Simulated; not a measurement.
# Ti3Al5: the cost of one run

Computed with an electronic-structure code (DFT r2SCAN, scalar-relativistic, plane waves, PAW, unless a step's input says otherwise).

1 further run of the same task is left out (set aside as unsound or not needed).

## (1) The system as given

It takes space group Pmmm (No. 47, orthorhombic). Conventional cell: a = 3.902 Å, b = 4.023 Å, c = 8.071 Å, α = 90.00°, β = 90.00°, γ = 90.00°. Around Ti (site symmetry mm2) lie 10 Al at 2.72 to 2.94 Å and 2 Ti at 2.89 Å. Ti (site symmetry mmm) has 8 Al at 2.80 to 2.81 Å and 4 Ti at 2.89 Å in its first shell of neighbours. Around Al (site symmetry mmm) lie 4 Al at 2.76 Å and 8 Ti at 2.80 to 2.94 Å. Al (site symmetry mmm) has 4 Ti at 2.77 Å and 8 Al at 2.80 to 2.85 Å in its first shell of neighbours. Around Al (site symmetry mmm) lie 4 Ti at 2.72 Å and 8 Al at 2.80 to 2.89 Å. Al (site symmetry mm2) has 6 Al at 2.76 to 2.89 Å and 6 Ti at 2.81 Å in its first shell of neighbours.

Structure file:

```cif
data_structure
_symmetry_space_group_name_H-M 'Pmmm'
_symmetry_Int_Tables_number 47
_cell_length_a 3.9016
_cell_length_b 4.0227
_cell_length_c 8.0706
_cell_angle_alpha 90.000
_cell_angle_beta 90.000
_cell_angle_gamma 90.000
_cell_volume 126.67
loop_
_atom_site_label
_atom_site_type_symbol
_atom_site_symmetry_multiplicity
_atom_site_Wyckoff_symbol
_atom_site_fract_x
_atom_site_fract_y
_atom_site_fract_z
_atom_site_occupancy
Ti1 Ti 2 r 0.00000 0.50000 0.26487 1
Ti2 Ti 1 f 0.50000 0.50000 0.00000 1
Al1 Al 1 a 0.00000 0.00000 0.00000 1
Al2 Al 1 c 0.00000 0.00000 0.50000 1
Al3 Al 1 h 0.50000 0.50000 0.50000 1
Al4 Al 2 s 0.50000 0.00000 0.24233 1
```

It goes back to an entry of the Materials Project, which need not be the stable form.

It is the result of an earlier relaxation at this level (volume 15.83 Å³/atom; gap on the mesh: none (metal)).

## (2) Zero of the scan

Input file input.yaml:

```yaml
crystal:
  lattice:
    - [3.9016290122, 0.0, 0.0]
    - [0.0, 4.0227228113, 0.0]
    - [0.0, 0.0, 8.0705706867]
  atoms:
    - { symbol: Ti, position: [0.0, 0.5, 0.2648736031] }
    - { symbol: Ti, position: [0.0, 0.5, 0.7351263969] }
    - { symbol: Ti, position: [0.5, 0.5, 0.0] }
    - { symbol: Al, position: [0.0, 0.0, 0.0] }
    - { symbol: Al, position: [0.0, 0.0, 0.5] }
    - { symbol: Al, position: [0.5, 0.5, 0.5] }
    - { symbol: Al, position: [0.5, 0.0, 0.2423326362] }
    - { symbol: Al, position: [0.5, 0.0, 0.7576673638] }
basis:
  ecutwfc: 500
kpoints:
  mp_grid: { grid: [10, 8, 4] }
hamiltonian:
  xc: r2scan
scf:
  occupations: { method: gaussian, width: 0.15 }
output:
  forces: true
  stress: true
  eigenvalues: true
```

Run with:

```sh
$ dft run input.yaml --threads 2 --pin off --max-ram 5120MiB --backend cpu --events-out ev --progress --plain --runs-dir out
```

**Question.** How long does this run take on 2 threads of AMD EPYC 9R45 (Zen 5), shared host, and how much memory does it need?

About 6.8 s, with a peak of 0.85 GiB.
